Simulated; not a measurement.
BaZn₂P₂ (started from an entry of an open crystallographic database), relaxed with r2SCAN in a PAW code. It is tetragonal, I4/mmm (No. 139); a = 4.001 Å, c = 13.286 Å in the conventional setting, 21.27 Å³ an atom. Around Ba lie 8 P at 3.40 Å; around Zn lie 4 P at 2.47 Å; around P lie 4 Zn at 2.47 Å and 4 Ba at 3.40 Å.

The axes x, y and z are those of this cell:
```
CELL_PARAMETERS angstrom
-2.00063 2.00063 6.64279
2.00063 -2.00063 6.64279
2.00063 2.00063 -6.64279
ATOMIC_POSITIONS crystal
Ba 0.00000 0.00000 0.00000
Zn 0.75000 0.25000 0.50000
Zn 0.25000 0.75000 0.50000
P 0.35858 0.35858 0.00000
P 0.64142 0.64142 0.00000
```

Unstrained: HSE06 gives an indirect gap of 0.546 eV, from Γ to M; the least direct gap is 1.000 eV at Γ. Meshes: HSE06 6×6×6. Strains are changes of length per length. After each strain the atoms were relaxed again with r2SCAN in this cell and within any symmetry left, so distortions that break it or need a larger cell weren't tested; points keep the names that they have in the unstrained zone. (Simulation; spin polarisation is off.)

Question: Estimate what uniaxial -5.91 % along y, other directions held does to the gap.

Answer: HSE06: the gap goes from 0.546 to 0.314 eV (-0.233 eV); with HSE06 the top three valence levels at Γ, grouped 1+2 from the top over 214 meV, become 1+1+1 over 472 meV.

Question: Estimate what isotropic -4.95 % on every length does to the gap.

Answer: HSE06: the gap goes from 0.546 to 0.158 eV (-0.388 eV); with HSE06 the top three valence levels at Γ, grouped 1+2 from the top over 214 meV, become 1+2 over 267 meV.

The runs are scalar-relativistic, without spin-orbit coupling.

The splittings at Γ are without spin-orbit coupling, which regroups them where it is of like size.

Run times: 3 timed runs behind this (HSE06 single point; inputs of 5 atoms) took 4.5 to 5 min of wall time each, on 4 threads of Arm Neoverse V2. Launch command: `dft run input.yaml --threads 4 --pin off --max-ram 4608MiB --backend cpu --events-out ev --progress --plain --runs-dir out`. The hosts were shared with other jobs. The program was a development build.
